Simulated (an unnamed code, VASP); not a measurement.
HfO2: VASP and the unnamed code over several settings

```
Hf O
1.0
     0.00000    2.50529    2.50529
     2.50529    0.00000    2.50529
     2.50529    2.50529    0.00000
Hf O
1 2
Direct
  0.00000 0.00000 0.00000
  0.75000 0.75000 0.75000
  0.25000 0.25000 0.25000
```

Measurements of this composition are mostly on another form, of space group No. 14.

Single points on this cell with VASP 6.6.1 and the unnamed code. Each row is one pair of runs. Alike in all rows: spin: off; k mesh: 9 × 9 × 9; smearing: fermi-dirac, width 0.05 eV; VASP's potentials, cutoff: VASP PAW PBE potentials, release 64 (Hf_pv, O), 520 eV.

```csv
level,"unnamed code's potentials, cutoff","gap on the k mesh at the Fermi level (eV), VASP","gap on the k mesh at the Fermi level (eV), the unnamed code","least direct gap on the mesh (eV), VASP","least direct gap on the mesh (eV), the unnamed code","pressure (GPa), VASP","pressure (GPa), the unnamed code"
r2SCAN,"unnamed-code PAW, 500 eV",4.52,?,4.63,?,3.9,?
RPBE,"unnamed-code PAW, 420 eV",4.09,4.09,4.24,4.22,15.3,19.6
BLYP+D4,"unnamed-code PAW, 420 eV",4.05,4.04,4.22,4.19,11.1,14.4
```

Problem. Fill in what the unnamed code gave in row 1.

Solution. gap on the k mesh at the Fermi level (eV): 4.50; least direct gap on the mesh (eV): 4.61; pressure (GPa): 8.2.

Caveats: spin-orbit coupling is left out, which moves the levels of the heavy elements; the PAW data sets were made with another functional, which shifts forces and pressure a little (VASP); an odd mesh through Γ misses points on the zone boundary, where band edges often lie (VASP); so large a pressure means that the cell lies far from this level's equilibrium, or that cutoff or potentials fall short (VASP); the potentials were made for another functional, which shifts forces and pressure (VASP); odd divisions of the mesh miss points on the zone boundary, where band edges often lie, so the gap on the mesh can be too wide (unnamed code); the PAW data sets come from PBE, with cores solved anew for the run's functional, which leaves a small shift of forces and pressure (unnamed code).

Wall times: RPBE single point in the unnamed code, 0.44 s on 2 threads; BLYP+D4 single point in the unnamed code, 0.51 s on 2 threads; r2SCAN single point in the unnamed code, 2.9 s on one thread. They ran on various AMD EPYC and Intel Xeon processors. The hosts were shared with other jobs. The unnamed code was a development build.
